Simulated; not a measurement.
A plane-wave DFT run (scalar-relativistic PAW potentials unless the input names others): input and command.

```yaml
crystal:
  lattice:
    - [0.0, 2.1837609104, 2.1837609104]
    - [2.1837609104, 0.0, 2.1837609104]
    - [2.1837609104, 2.1837609104, 0.0]
  atoms:
    - { symbol: Mo, position: [0.4956762596, 0.5025259787, 0.5055423841] }
    - { symbol: C, position: [0.0043237404, -0.0025259787, -0.0055423841] }
basis:
  ecutwfc: 420
kpoints:
  mp_grid: { grid: [14, 13, 15] }
hamiltonian:
  xc: pbe
scf:
  occupations: { method: gaussian, width: 0.15 }
  max_iter: 75
output:
  forces: true
  eigenvalues: true
  stress: true
relax:
  adjacent_minimum: "off"
  f_tol: 0.01
  max_steps: 80
  cell: { stress_tol: 0.1 }
```

```bash
dft run input.yaml --threads 1 --pin off --max-ram 2560MiB --backend cpu --events-out ev --progress --plain --runs-dir out
```

Abridged log:
```
The last accepted step is kept in <dir> (removed where the run ends without a failure and the disk answers)
Pseudopotentials: kind: paw
Pseudopotential: Mo, paw, valence charge 14, recommended cutoff 420 eV (normal)
Pseudopotential: C, paw, valence charge 4, recommended cutoff 420 eV (normal)
Functional definition: PBE
Crystal: 2 atoms, lattice volume = 20.828 Å³
Basis set: ecut = 420 eV, 411 PW (Γ), exchange–correlation on 48×48×48 points (8 copies of the dense FFT grid, shifted against one another)
Bands: 13, of which v1, the nominal top of the filled ones, is band 9 counted from 1 (8 counted from 0)
Symmetry: 1 space group operations
Space group: P1 (ITA 1), of the structure as read, at distance tolerance 2.8e-5 Å
k-points: 1366 of 2730 (time reversal used)
Initial density: superposition of atomic densities (neutral atoms: chi_scale 0, normalization atom), corrected by the library's trained network
Initial wavefunctions: pseudopotential atomic-orbital guess
Functional: x = pbe(κ = 0.804, μ = 0.21951497), c = pbe(β = 0.06672455)
SCF iter   1: F=—  HF=-5206.629774 eV  |F-HF|=—  |Δ(HF+E_count)|=         —  Δρ=2.96e-3  dr2=8.25e-4  ethr=1.77e-3  ⟨swp⟩=5.0  Hψ=207665  notcnv=0  defer=254
automatic band count: the SCF goes on with 17 bands, as 13 were too few: the levels above may hold too much charge
SCF iter   2: F=—  HF=-5206.629981 eV  |F-HF|=—  |Δ(HF+E_count)|=   2.07e-4  Δρ=1.70e-3  dr2=2.94e-4  ethr=4.59e-6  ⟨swp⟩=2.5  Hψ=44436  notcnv=0  defer=257
SCF iter   3: F=—  HF=-5206.630155 eV  |F-HF|=—  |Δ(HF+E_count)|=   1.73e-4  Δρ=2.37e-4  dr2=8.01e-6  ethr=1.63e-6  ⟨swp⟩=2.0  Hψ=24686  notcnv=0  defer=257
SCF iter   4: F=—  HF=-5206.630152 eV  |F-HF|=—  |Δ(HF+E_count)|=   2.90e-6  Δρ=7.33e-5  dr2=8.10e-7  ethr=4.45e-8  ⟨swp⟩=2.8  Hψ=31361  notcnv=0  defer=257
SCF iter   5: F=-5206.630152 eV  HF=-5206.630152 eV  |F-HF|=3.98e-8  |Δ(HF+E_count)|=   2.12e-7  Δρ=1.96e-5  dr2=5.83e-8  ethr=4.50e-9  ⟨swp⟩=2.3  Hψ=30425  notcnv=0  defer=257
SCF iter   6: F=-5206.630152 eV  HF=-5206.630152 eV  |F-HF|=3.13e-9  |Δ(HF+E_count)|=   1.79e-8  Δρ=7.06e-6  dr2=6.05e-9  ethr=3.24e-10  ⟨swp⟩=5.2  Hψ=98797  notcnv=0
SCF 1 converged in 6 iterations: F = -5206.630152 eV  dr2 = 6.05e-9
relax step   1: F+E_penalty+E_count = -5206.63015193 eV  Δ(F+E_penalty+E_count) = +0.000e0 eV  max|allowed force component| = 2.056e-1 eV/Å  Δτ_max = 0.0000 Å  P = +0.155 GPa  Ω = 20.828 Å³  (6 SCF iters, dr2 threshold 1.00e-7 eV, accepted)
Crystal: 2 atoms, lattice volume = 20.832 Å³
Bands: 17, of which v1, the nominal top of the filled ones, is band 9 counted from 1 (8 counted from 0)
Initial density: handed on by an earlier stage of this run
Initial wavefunctions: those handed on with the density
SCF iter   1: F=—  HF=-5206.631936 eV  |F-HF|=—  |Δ(HF+E_count)|=         —  Δρ=1.07e-3  dr2=1.93e-4  ethr=1.07e-6  ⟨swp⟩=2.8  Hψ=132620  notcnv=0
SCF iter   2: F=—  HF=-5206.631866 eV  |F-HF|=—  |Δ(HF+E_count)|=   6.95e-5  Δρ=3.45e-4  dr2=1.24e-5  ethr=1.07e-6  ⟨swp⟩=2.1  Hψ=26818  notcnv=0
   ...
SCF iter   6: F=-5206.634079 eV  HF=-5206.634079 eV  |F-HF|=2.64e-11  |Δ(HF+E_count)|=   2.85e-9  Δρ=8.07e-7  dr2=8.56e-11  ethr=1.19e-11  ⟨swp⟩=1.3  Hψ=59605  notcnv=0
SCF 4 converged in 6 iterations: F = -5206.634079 eV  dr2 = 8.56e-11
relax step   4: F+E_penalty+E_count = -5206.63407893 eV  Δ(F+E_penalty+E_count) = -5.604e-4 eV  max|allowed force component| = 1.706e-4 eV/Å  Δτ_max = 0.0023 Å  P = +0.003 GPa  Ω = 20.826 Å³  energy of the carried Pulay correction = +3.352e-6 eV  (6 SCF iters, dr2 threshold 2.00e-7 eV, accepted)
Initial wavefunctions: pseudopotential atomic-orbital guess (no wavefunctions were taken with the density)
SCF iter   1: F=—  HF=-5206.634075 eV  |F-HF|=—  |Δ(HF+E_count)|=         —  Δρ=4.59e-6  dr2=5.17e-10  ethr=1.39e-8  ⟨swp⟩=3.1  Hψ=176327  notcnv=0
SCF iter   2: F=—  HF=-5206.634074 eV  |F-HF|=—  |Δ(HF+E_count)|=   9.06e-7  Δρ=2.31e-6  dr2=1.58e-10  ethr=2.87e-12  ⟨swp⟩=2.5  Hψ=37110  notcnv=0
SCF iter   3: F=-5206.634074 eV  HF=-5206.634074 eV  |F-HF|=7.28e-12  |Δ(HF+E_count)|=  4.49e-10  Δρ=3.12e-7  dr2=2.87e-12  ethr=1.00e-12  ⟨swp⟩=2.1  Hψ=28652  notcnv=0
SCF iter   4: F=-5206.634074 eV  HF=-5206.634074 eV  |F-HF|=1.82e-12  |Δ(HF+E_count)|=  9.09e-12  Δρ=5.86e-8  dr2=5.80e-13  ethr=1.00e-12  ⟨swp⟩=1.0  Hψ=23222  notcnv=0
SCF iter   5: F=-5206.634074 eV  HF=-5206.634074 eV  |F-HF|=0.00e0  |Δ(HF+E_count)|=    0.00e0  Δρ=1.65e-8  dr2=4.36e-14  ethr=1.00e-12  ⟨swp⟩=1.0  Hψ=23222  notcnv=0
SCF iter   6: F=-5206.634074 eV  HF=-5206.634074 eV  |F-HF|=9.09e-13  |Δ(HF+E_count)|=  9.09e-13  Δρ=4.30e-9  dr2=4.53e-15  ethr=1.00e-12  ⟨swp⟩=1.0  Hψ=23222  notcnv=0
SCF iter   7: F=-5206.634074 eV  HF=-5206.634074 eV  |F-HF|=0.00e0  |Δ(HF+E_count)|=  9.09e-13  Δρ=5.83e-10  dr2=7.02e-17  ethr=1.00e-12  ⟨swp⟩=1.0  Hψ=51908  notcnv=0
SCF 5 converged in 7 iterations: F = -5206.634074 eV  dr2 = 7.02e-17
SCF converged after 7 iterations
Free energy (F): -5206.634074 eV
Harris-Foulkes:  -5206.634074 eV  (|F-HF|=0.00e0)
Internal energy: -5206.621260 eV  (E = F + TS)
E sigma→0 (E₀):  -5206.627667 eV
Entropy (-TS):   -0.012814 eV (-6.407 meV/atom)
Fermi energy:    20.313119 eV
--- Forces (eV/Å), atoms counted from 1 ---
  atom   1  Mo     0.00015591     0.00007436    -0.00016944
  atom   2  C     -0.00015591    -0.00007436     0.00016944
--- Stress (GPa, compression-positive) ---
        0.023764       0.005512       0.024059
        0.005512      -0.004116       0.000372
        0.024059       0.000372      -0.011369
  P = ⅓ Tr σ = 0.0028 GPa (0.028 kbar)
--- Relaxed structure (4 steps of the walk, 4 accepted, 1 SCFs on fresh bases) ---
  F+E_penalty+E_count = -5206.63407423 eV   max|allowed force component| = 1.694e-4 eV/Å   (the final SCF, on the basis selected at the relaxed cell)
  cell:  # Å, volume = 20.8260 Å³
    - [-0.00066825, 2.18607320, 2.18410816]
    - [2.18243335, 0.00128667, 2.18215323]
    - [2.18335268, 2.18503760, 0.00036734]
  atoms:
    - { symbol: Mo, position: [0.50000483, 0.50000176, 0.49999218] }
    - { symbol: C, position: [-4.83812093e-6, -1.76700777e-6, 7.81110395e-6] }
```

Task: What is wrong with this input?

Result: The fault is a mesh that breaks the symmetry (kpoints.mp_grid.grid: [14, 14, 14] → [14, 13, 15], the first being the value of the sound run). Setting it back cures it. The run converged all the same, with an energy at zero smearing 2.65 meV/atom below the reference's, a relaxed volume of 10.41 Å³/atom, pressure 0.00 GPa, largest force 0.000 eV/Å, no gap on the mesh, so convergence alone doesn't show that an input is right. A reference run from the same start on usual settings converged, and the end of its own relaxation has a relaxed volume of 10.42 Å³/atom, pressure -0.04 GPa, largest force 0.002 eV/Å, no gap on the mesh.

Time: 2.1 min on 1 thread of Intel(R) Xeon(R) 6975P-C (Granite Rapids), on a shared host, peak memory 0.89 GiB.